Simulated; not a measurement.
A first try at a convergence test of the k-point mesh of CsBr, space group Pm-3m, using the program through its Python package.

Input file `csbr.cif`:
```cif
data_CsBr
_cell_length_a 4.286000
_cell_length_b 4.286000
_cell_length_c 4.286000
_cell_angle_alpha 90.00000
_cell_angle_beta 90.00000
_cell_angle_gamma 90.00000
_symmetry_space_group_name_H-M 'P 1'
_symmetry_Int_Tables_number 1
loop_
_symmetry_equiv_pos_as_xyz
'x, y, z'
loop_
_atom_site_label
_atom_site_type_symbol
_atom_site_fract_x
_atom_site_fract_y
_atom_site_fract_z
Cs1 Cs    0.000000    0.000000    0.000000
Br2 Br    0.500000    0.500000    0.500000
```

`kconv_csbr.py`
```python
import dft as az
from ase.io import read

XC = "pbe"
CUTOFF_EV = 420
OCCUPATIONS = "Fermi-Dirac"
MAX_SCF = 2

atoms = read("csbr.cif")
xtal = az.Crystal.from_ase(atoms)

job = (
    xtal.calculation()
    .functional(XC)
    .basis(CUTOFF_EV)
    .occupations(OCCUPATIONS, width=20 * az.meV)
    .scf(max_iterations=MAX_SCF)
    .stress()
)

rows = []
for value in [(2, 2, 2), (3, 3, 3), (4, 4, 4), (5, 5, 5), (7, 7, 7)]:
    summary = job.kpoints(*value).run(threads=1, pin="off").report
    rows.append((value, summary["free_energy_ev"] / len(summary["lattice"]["sites"]), summary["n_iterations"], sum(summary["stress_gpa"][i][i] for i in range(3)) / 3, summary["n_kpoints"]))

print("        mesh   F/atom (eV)    iterations       P (GPa)      k-points")
for row in rows:
    print(f"{str(row[0]):>12s}  {row[1]:12.5f}  {row[2]:12d}  {row[3]:12.3f}  {row[4]:12d}")

for row in rows[:-1]:
    shift = 1000 * (row[1] - rows[-1][1])
    print(f"{row[0]}: {shift:+.2f} meV/atom" + ("  (within 2 meV)" if abs(shift) < 2 else ""))
```

```console
$ python kconv_csbr.py
Traceback (most recent call last):
  File "kconv_csbr.py", line 23, in <module>
    summary = job.kpoints(*value).run(threads=1, pin="off").report
              ~~~~~~~~~~~~~~~~~~~~~~~^^^^^^^^^^^^^^^^^^^^^^
  ...
dft.NonConvergedError: did not converge after 2 iterations: dr2 = 6.13e-4 (threshold 1.00e-7), under the density mixer `msr1`, which `scf.mixing.algorithm: auto` chose by the deck's other keys (type `scf.mixing.algorithm: msr1` to keep it); raise `scf.max_iter`, which need not help a stalled SCF, or adjust the mixing (`scf.mixing`) or, under a smearing, its width (`scf.occupations.width`, in either direction: another width is another result); this SCF holds its density and magnetisation to the symmetry operations that it keeps, and cannot end on a state that breaks one of them: if the state sought breaks one, re-run with `crystal.symmetry.detect: false`, without `crystal.symmetry.time_reversal: true`, on a non-collinear deck whose state breaks time reversal, with `crystal.symmetry.time_reversal: false` beside it (there exact exchange or a DFT+U term alone can polarise the run; a magnetic state wants starting moments), where the deck allows it (that run may end on another state, and need not converge either) — the other mixer that `auto` picks from is left to try (`scf.mixing.algorithm: broyden`); it can need more iterations, either can converge an SCF that the other leaves [...]
$ echo $?
1
```
(Library frames cut from the traceback.)

What is wrong, and how is it mended?

The fault: the SCF is allowed too few iterations. The change:

```diff
--- before
+++ after
@@ -6,3 +6,3 @@
 OCCUPATIONS = "Fermi-Dirac"
-MAX_SCF = 2
+SCF_TOL = 1e-07
 
@@ -16,3 +16,3 @@
     .occupations(OCCUPATIONS, width=20 * az.meV)
-    .scf(max_iterations=MAX_SCF)
+    .scf(tolerance=SCF_TOL)
     .stress()
```

The mended script runs so:

```console
$ python kconv_csbr.py
DeckWarning: output.stress: scf.convergence.dr2_threshold = 1e-7 eV (the SCF's general default) is looser than the 2e-10 eV advised for a printed stress (1e-10 eV for each atom of the cell: 2). What [...]
        mesh   F/atom (eV)    iterations       P (GPa)      k-points
   (2, 2, 2)   -4228.65274             6         1.919             4
   (3, 3, 3)   -4228.72726             6         1.110             4
   (4, 4, 4)   -4228.73189             6         1.060            10
   (5, 5, 5)   -4228.73239             6         1.054            10
   (7, 7, 7)   -4228.73246             6         1.053            20
(2, 2, 2): +79.72 meV/atom
(3, 3, 3): +5.20 meV/atom
(4, 4, 4): +0.57 meV/atom  (within 2 meV)
(5, 5, 5): +0.07 meV/atom  (within 2 meV)
```
(Warnings from the package without file and line, shortened.)

What to keep in mind:
- Of the deposited cell: the entry's cell lengths or inner coordinates differ somewhat from later room-temperature determinations.
- Pressure is positive in compression.
- The structure is a deposited one; some such entries were measured under pressure or heat, so a shift against it needn't be the functional's error alone.
- Shifts are counted from the finest mesh, which is itself no proven limit.
- Finished in 4.6 s on 1 thread of AMD EPYC 7R43 64-Core Processor (Zen 3), with other jobs on the host, peak memory 0.45 GiB.

(Lines on the test bed's own set-up are left out of the output.)
